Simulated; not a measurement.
**KLuS2 under changes of volume**

One of the cells (24.615 Å³/atom); the others are scaled copies at fixed shape and fractional positions:

```
Lu K S
1.0
     1.97450    1.13998    7.29033
    -1.97450    1.13998    7.29033
     0.00000   -2.27996    7.29033
Lu K S
1 1 2
Cartesian
  0.0000 0.0000 10.9355
  0.0000 0.0000 0.0000
  0.0000 0.0000 16.7600
  0.0000 0.0000 5.1110
```

- Program: an electronic-structure code
- Functional: PBE
- Potentials or basis: built-in PAW
- Cutoff: 420 eV (not typed: the program's choice for these potentials)
- k mesh: 8 × 8 × 8
- Occupations: fermi-dirac, width 0.05 eV
- Spin: no spin polarisation

| volume (Å³/atom) | energy over the lowest point (meV/atom) | pressure (GPa) | gap on the mesh (eV) | largest force (eV/Å) |
| --- | --- | --- | --- | --- |
| 23.138 | ? | ? | ? | ? |
| 23.630 | 14.04 | 3.5 | 2.20 | 0.181 |
| 24.122 | 5.44 | 2.1 | 2.25 | 0.063 |
| 24.615 | 0.89 | 0.9 | 2.29 | 0.047 |
| 25.107 | 0.00 | -0.3 | 2.33 | 0.150 |
| 25.599 | 2.41 | -1.3 | 2.37 | 0.245 |
| 26.091 | 7.82 | -2.2 | 2.41 | 0.335 |

Question: What does the run at 23.138 Å³/atom give?

Answer: Energy over the lowest point 27.12 meV/atom; pressure 5.0 GPa; gap on the mesh 2.14 eV; largest force 0.307 eV/Å.

Worked out: A Birch-Murnaghan fit of order 3 (a polynomial in V^(-2/3)) to the other rows has its minimum at 24.99 Å³/atom with B0 = V·E''(V) = 56 GPa and B' = 4.1 at fixed shape and positions, which overstates the stiffness. It gives 27.11 meV/atom at 23.138 Å³/atom, against the run's 27.12, and -dE/dV = 5.0 GPa, against 5.0. A straight line through the other rows of the gap, of slope 2.09 eV per unit of ln V, extrapolates to 2.16 eV, against the run's 2.14.

Energies are extrapolated to zero smearing.

Caveats: spin-orbit coupling is left out, which moves the levels of the heavy elements.

A mesh can miss the band edges.

Time and hardware: 7 timed runs behind this (PBE single point; inputs of 4 atoms) took 5.8 to 10 s of wall time each (median 8.3 s), on 2 threads of Arm Neoverse V1. Launch command: `dft run input.yaml --threads 2 --pin off --max-ram 5120MiB --backend cpu --events-out ev --progress --plain --runs-dir out`. The hosts were shared, so the times are rough. The program was a development build.
